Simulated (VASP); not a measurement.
A run of VASP 6.6.1 is set up as follows.

The input INCAR:

```
PREC     = Accurate       # precision mode
ENCUT    = 600            # plane-wave cutoff, eV
EDIFF    = 1E-6           # SCF threshold, eV
ISMEAR   = 0              # smearing method
SIGMA    = 0.03           # smearing width, eV
LREAL    = False          # projectors in reciprocal space
LASPH    = True           # aspherical terms in the spheres
NELM     = 80             # most SCF steps
ALGO     = Normal         # electronic algorithm
ISIF     = 3              # what is computed and relaxed
LWAVE    = False          # write WAVECAR
LCHARG   = False          # write CHGCAR
GGA      = PE             # functional
IVDW     = 12             # dispersion correction
IBRION   = 2              # ionic algorithm
NSW      = 90             # ionic steps
EDIFFG   = -0.01          # ionic threshold
LATTICE_CONSTRAINTS= .TRUE. .TRUE. .FALSE.
KPAR     = 4
```

Contents of KPOINTS:

```
Automatic mesh
0
Gamma
  12 12 1
```

File POSCAR:

```
GaS
1.0
    3.5850000000      0.0000000000      0.0000000000
   -1.7925000000      3.1047010700      0.0000000000
    0.0000000000      0.0000000000     22.6500000000
S Ga
2 2
Direct
    0.3333333300      0.6666666700      0.3973509900
    0.3333333300      0.6666666700      0.6026490100
    0.6666666700      0.3333333300      0.4452538600
    0.6666666700      0.3333333300      0.5547461400
```

Potentials or basis: VASP PAW PBE potentials, release 64 (S, Ga_d).

Launch:

```sh
$ cat potpaw_PBE.64/S/POTCAR potpaw_PBE.64/Ga_d/POTCAR > POTCAR
$ mpirun -np 4 vasp_std > vasp.out
```

Q: Estimate the band gap on the k mesh.

A: 2.56 eV, indirect (least direct gap 2.74 eV).

Q: What does it give for the dispersion energy per atom?

A: -0.210 eV.

Q: Predict the space group after relaxing (to 0.05 Å).

A: P-6m2 (No. 187).

Q: Estimate the relaxed cell.

A: a = 3.589 Å, b = 3.589 Å, c = 22.650 Å, α = 90.00°, β = 90.00°, γ = 120.00°.

Final structure:
```xyz
4
Lattice="3.5892 0.0000 0.0000 -1.7946 3.1083 0.0000 0.0000 0.0000 22.6500" Properties=species:S:1:pos:R:3 pbc="T T T"
S     0.0000    2.0722    9.0044
S     0.0000    2.0722   13.6456
Ga    1.7946    1.0361   10.0993
Ga    1.7946    1.0361   12.5507
```

As with any semilocal functional, this PBE gap is likely too small.

Cost: the PBE+D3(BJ) cell relaxation behind this (4 atoms in its input) took 6.8 min on 4 MPI ranks of Intel Xeon Platinum 8488C (Sapphire Rapids). The host was shared with other jobs.
